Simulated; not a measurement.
# AgAu (P-6m2): a series of runs

One crystal, AgAu, is run at these levels: PBEsol; tasks: band structure.

All numbers are computed with an electronic-structure code; they aren't measurements. Logs are shortened: lines on timing, memory, paths and dates and some standing lists are left out, and cuts for length are marked.

## Step 1: Starting point

The structure is hexagonal, space group P-6m2 (No. 187). Conventional cell: a = 2.818 Å, b = 2.818 Å, c = 4.697 Å, α = 90.00°, β = 90.00°, γ = 120.00°. Au (site symmetry -6m2) has 6 Au at 2.82 Å and 6 Ag at 2.86 Å as nearest neighbours. Ag (site symmetry -6m2) is surrounded by 6 Ag at 2.82 Å and 6 Au at 2.86 Å.

The cell comes from a database or a generator and needn't be the stable form of this composition.

## Step 2: Band structure, PBEsol, 16.15 Å³/atom

input.yaml

```yaml
crystal:
  lattice:
    - [2.8177599315, 0.0, 0.0]
    - [-1.4088799658, 2.4402516825, 0.0]
    - [0.0, 0.0, 4.69690505]
  atoms:
    - { symbol: Au, position: [0.6666666667, 0.3333333333, 0.0] }
    - { symbol: Ag, position: [0.0, 0.0, 0.5] }
hamiltonian:
  xc: pbesol
  pseudopotentials: { kind: paw }
kpoints:
  mp_grid: { grid: [9, 9, 5] }
  band_path:
    path:
      - [[0.0, 0.0, 0.0], [0.5, 0.0, 0.0], [0.3333333333, 0.3333333333, 0.0], [0.0, 0.0, 0.0], [0.0, 0.0, 0.5], [0.5, 0.0, 0.5], [0.3333333333, 0.3333333333, 0.5], [0.0, 0.0, 0.5]]
      - [[0.5, 0.0, 0.5], [0.5, 0.0, 0.0]]
      - [[0.3333333333, 0.3333333333, 0.0], [0.3333333333, 0.3333333333, 0.5]]
    npoints: 14
scf:
  occupations: { method: fermi_dirac, width: 0.05 }
  n_extra_bands: 6
output:
  forces: true
  stress: true
  eigenvalues: true
  fatbands: true
```

Potentials or basis: built-in PAW.

Started as:

```bash
$ dft run input.yaml --threads 2 --pin off --max-ram 5632MiB --backend cpu --events-out ev --progress --plain --runs-dir out
```

The program printed:

```text
Warning: RAYON_NUM_THREADS=2 ignored (pool sized by the plan → 2); use --threads N
scf.n_extra_bands = 6 over 19 filled bands (N_el = 38.0): the run solves 25 bands
Engine: dft, x86_64-unknown-linux-gnu
Pseudopotentials: kind: paw
Pseudopotential: Au, paw, valence charge 19, recommended cutoff 420 eV (normal), Au.paw
Pseudopotential: Ag, paw, valence charge 19, recommended cutoff 420 eV (normal), Ag.paw
Functional definition: PBEsol
  exchange = pbesol_x
  correlation = pbesol_c
Crystal: 2 atoms, lattice volume = 32.296 Å³
Basis set: ecut = 420 eV, 627 PW (Γ), exchange–correlation on 40×40×64 points (8 copies of the dense FFT grid, shifted against one another)
Bands: 25, of which v1, the nominal top of the filled ones, is band 19 counted from 1 (18 counted from 0)
Symmetry: 12 space group operations
Space group: P-6m2 (ITA 187), of the structure as read, at distance tolerance 3.2e-5 Å
k-points: 36 of 405 (time reversal used)
Non-local potential: Au, projectors of the file, l = 0: 3, l = 1: 2, l = 2: 2, l = 3: 1
Non-local potential: Ag, projectors of the file, l = 0: 3, l = 1: 2, l = 2: 2, l = 3: 1
PAW form: soft (Blöchl's): semilocal exchange-correlation on the pseudo side does not see the compensation charge
PAW frozen core: Au, regenerated for the run's functional, and the local potential with it (the file was generated under x = pbe(κ = 0.804, μ = 0.2195149727645171), c = pbe(β = 0.06672455060314922))
PAW frozen core: Ag, regenerated for the run's functional, and the local potential with it (the file was generated under x = pbe(κ = 0.804, μ = 0.2195149727645171), c = pbe(β = 0.06672455060314922))
PAW one-centre angular grid: Au, 590 points (default); XC on 64 Gauss nodes
PAW one-centre angular grid: Ag, 590 points (default); XC on 64 Gauss nodes
Initial density: superposition of atomic densities (neutral atoms: chi_scale 0, normalization atom), corrected by the library's trained network
Initial wavefunctions: pseudopotential atomic-orbital guess
Functional: x = pbesol(κ = 0.804, μ = 0.12345679012345678), c = pbesol(β = 0.046)
SCF iter   1: F=—  HF=-20529.455359 eV  |F-HF|=—  |Δ(HF+E_count)|=         —  Δρ=8.88e-3  dr2=2.48e-2  ethr=1.77e-3  ⟨swp⟩=5.0  Hψ=3530  notcnv=0  defer=8
preconditioner: auto → none  [insulator: Δε(μ)=0.337 eV  Ē_g=13.761 eV  σ=0.050 eV  W_gap=0.89  n_scr=10 (ndim 8)  ℏωp=30.6 eV  f_vac=0.000  D(μ)=0.12/eV (n_scr^D=0)  ε∞_Penn≈6.0]
SCF iter   2: F=—  HF=-20529.449293 eV  |F-HF|=—  |Δ(HF+E_count)|=   6.07e-3  Δρ=1.82e-3  dr2=6.31e-4  ethr=6.52e-5  ⟨swp⟩=2.2  Hψ=1693  notcnv=0  defer=46
SCF iter   3: F=—  HF=-20529.449189 eV  |F-HF|=—  |Δ(HF+E_count)|=   1.04e-4  Δρ=7.51e-4  dr2=9.25e-5  ethr=1.66e-6  ⟨swp⟩=1.3  Hψ=897  notcnv=0  defer=46
SCF iter   4: F=—  HF=-20529.449166 eV  |F-HF|=—  |Δ(HF+E_count)|=   2.25e-5  Δρ=9.57e-5  dr2=1.06e-6  ethr=2.43e-7  ⟨swp⟩=2.2  Hψ=1468  notcnv=0  defer=46
iter 5 did not close the SCF: its close was put off for the readings that it lacked (scf_convergence_deferred on its scf_iter line)
SCF iter   5: F=-20529.449167 eV  HF=-20529.449167 eV  |F-HF|=3.18e-8  |Δ(HF+E_count)|=   4.13e-7  Δρ=2.02e-5  dr2=4.60e-8  ethr=2.79e-9  ⟨swp⟩=2.1  Hψ=1293  notcnv=0  defer=46
SCF iter   6: F=-20529.449167 eV  HF=-20529.449167 eV  |F-HF|=2.12e-9  |Δ(HF+E_count)|=   3.85e-8  Δρ=4.70e-6  dr2=1.86e-9  ethr=1.21e-10  ⟨swp⟩=5.9  Hψ=3349  notcnv=0
SCF 1 converged in 6 iterations: F = -20529.449167 eV  dr2 = 1.86e-9
NSCF: frozen V_eff on 129 k-points
SCF converged after 6 iterations
Free energy (F): -20529.449167 eV
Harris-Foulkes:  -20529.449167 eV  (|F-HF|=2.12e-9)
Internal energy: -20529.448068 eV  (E = F + TS)
E sigma→0 (E₀):  -20529.448618 eV
Entropy (-TS):   -0.001098 eV (-0.549 meV/atom)
Fermi energy:    20.251493 eV
--- Per-component energies (eV) ---
  E_band       = -401.221160
  E_kinetic    = 1133.888952
  E_local      = -3735.465306  (includes V_loc(G=0)·N_el)
  E_nonlocal   = 159.751593
  E_hartree    = 1662.842949
  E_xc         = -411.450258
  E_vxc        = -510.569182  (∫ρ·V_xc dr)
  E_paw        = -13400.116630  (= ΣΔE_a)
  E_vpaw       = -774.515175  (= ΣTr[D̂ρ^β])
  E_aug_tail   = 0.001681  (compensation charges beyond the density's cutoff)
  E_ewald      = -5939.533268
  E_core_change = 0.632218  (= ΣΔE_core)
  E_smearing   = -0.001098  (= −TS)
  E_closure    = 0.000000  (closes the sum)
  Σ components = -20529.449167   (vs F -20529.449167, Δ=0.00e0)
--- Forces (eV/Å), atoms counted from 1 ---
  atom   1  Au     0.00000000     0.00000000     0.00000000
  atom   2  Ag    -0.00000000    -0.00000000    -0.00000000
  max |Σ_I F_I| component: 1.85e-17 eV/Å
--- Stress (GPa, compression-positive) ---
        7.001230      -0.000000      -0.000000
        0.000000       7.001230      -0.000000
       -0.000000      -0.000000       5.769138
  P = ⅓ Tr σ = 6.5905 GPa (65.905 kbar)
--- Band table (eV; the first three rows and the last of 36) ---
  k-point 0: bands = ["-85.4403", "-71.7958", "-36.8608", "-36.7328", "-36.7328", "-35.2794", "-35.2259", "-35.2259", "10.6396", "13.0246", "15.1179", "15.3148", "15.3148", "15.6801", "15.6801", "16.1813", "16.1813", "17.6477", "17.6477", "19.0972", "23.5992", "35.1425", "36.6613", "37.6541", "39.2019"]
  k-point 1: bands = ["-85.4403", "-71.7958", "-36.8584", "-36.7327", "-36.7327", "-35.2824", "-35.2259", "-35.2259", "10.9229", "13.0895", "15.0488", "15.2589", "15.2589", "15.5692", "15.5692", "16.4041", "16.4041", "17.5890", "17.6097", "17.6097", "25.6868", "34.6582", "36.2877", "37.3868", "38.9737"]
  k-point 2: bands = ["-85.4403", "-71.7958", "-36.8544", "-36.7326", "-36.7326", "-35.2872", "-35.2260", "-35.2260", "11.5345", "13.2004", "15.0125", "15.2318", "15.2318", "15.3893", "15.3893", "15.7225", "16.7641", "16.7641", "17.4853", "17.4853", "29.3513", "33.0466", "35.2750", "36.3176", "39.0502"]
  k-point 35: bands = ["-85.4273", "-71.7770", "-36.8922", "-36.8897", "-36.8253", "-35.3447", "-35.3430", "-35.2621", "14.1086", "14.1771", "14.4185", "14.7956", "15.2800", "15.3725", "16.0728", "16.3571", "17.3904", "17.7406", "23.6271", "24.9006", "25.2096", "25.7188", "27.3299", "27.3485", "36.2734"]
```

Run time: 3.7 s. Hardware: 2 threads of AMD EPYC 7R13 (Zen 3), shared host; peak memory 0.37 GiB.

What came out:

```
Free energy            : -20529.4492 eV
Pressure               : 6.6 GPa
Band gap on the k mesh : none (metal or under the smearing width)
```

Caveat: spin-orbit coupling is left out, which moves the levels of the heavy elements; the PAW data sets come from PBE, with cores solved anew for the run's functional, which leaves a small shift of forces and pressure.

## Step 3: Band structure, PBEsol, 16.83 Å³/atom

Edit input.yaml of step 2 so:

```diff
@@ -2,4 +2,4 @@
   lattice:
-    - [2.8177599315, 0.0, 0.0]
-    - [-1.4088799658, 2.4402516825, 0.0]
+    - [2.8764632634, 0.0, 0.0]
+    - [-1.4382316317, 2.4910902592, 0.0]
     - [0.0, 0.0, 4.69690505]
@@ -26,2 +26,2 @@
   eigenvalues: true
-  fatbands: true
+  fatbands: false
```

Potentials or basis: built-in PAW.

Started as:

```bash
$ dft run input.yaml --threads 2 --pin off --max-ram 5632MiB --backend cpu --events-out ev --progress --plain --runs-dir out
```

Run time: 3 s. Hardware: 2 threads of AMD EPYC 7R13 (Zen 3), shared host; peak memory 0.37 GiB.

It converged, with:

```
Free energy            : -20529.4722 eV
Pressure               : -0.3 GPa
Band gap on the k mesh : none (metal or under the smearing width)
```

Caveat: spin-orbit coupling is left out, which moves the levels of the heavy elements; the PAW data sets come from PBE, with cores solved anew for the run's functional, which leaves a small shift of forces and pressure.
